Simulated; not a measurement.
KH2N: reading a single point

```
H K N
1.0
     4.60213    0.00000    0.00000
     0.00000    3.91773    0.00000
    -0.63108    0.00000    6.21291
H K N
4 2 2
Cartesian
  0.7793 0.1567 5.4674
  3.1918 2.1156 0.7455
  3.1918 3.7610 0.7455
  0.7793 1.8022 5.4674
  0.8631 0.9794 1.8328
  3.1079 2.9383 4.3801
  0.8390 0.9794 4.8336
  3.1320 2.9383 1.3793
```

The numbers come from plane-wave PAW DFT: PBE, no spin polarisation, 420 eV, 6×7×4 Γ-centred k points, fermi-dirac occupations (width 0.1 eV). Nothing was relaxed.

(1) Is there a gap, and of what kind?

(2) Where is the largest force?

(3) How is the charge shared?

(4) What is the formation energy?

(5) Is the cell too large or too small?

Origin: a database entry at a rescaled volume.

Answers

(1) The gap is 1.95 eV, direct at the points sampled.

(2) The largest is on H2 (and as large on other atoms): 0.52 eV/Å, components (-0.10, 0.51, 0.06). It makes 32° with the line to a nearest neighbour, N8 at 1.04 Å, pointing towards it.

(3) Bader charges in e: K +0.81, H +0.25, N -1.32. In the mean K gives up most and N takes most.

(4) -0.33 eV an atom against the elements' usual phases (free molecules for gases, crystals otherwise, with no correction for O₂ or N₂), so it is bound against them; other compounds may still compete. Relaxing would lower it.

(5) The pressure is -1.3 GPa (compression positive), so with the atoms held at these fractions the cell would first shrink. The principal stresses -3.0, -0.9, 0.1 GPa differ, so its shape would change too.

Timing: the run behind this (8 atoms in its input) took 86 s of wall time on one thread (processor not recorded). The program was a development build.
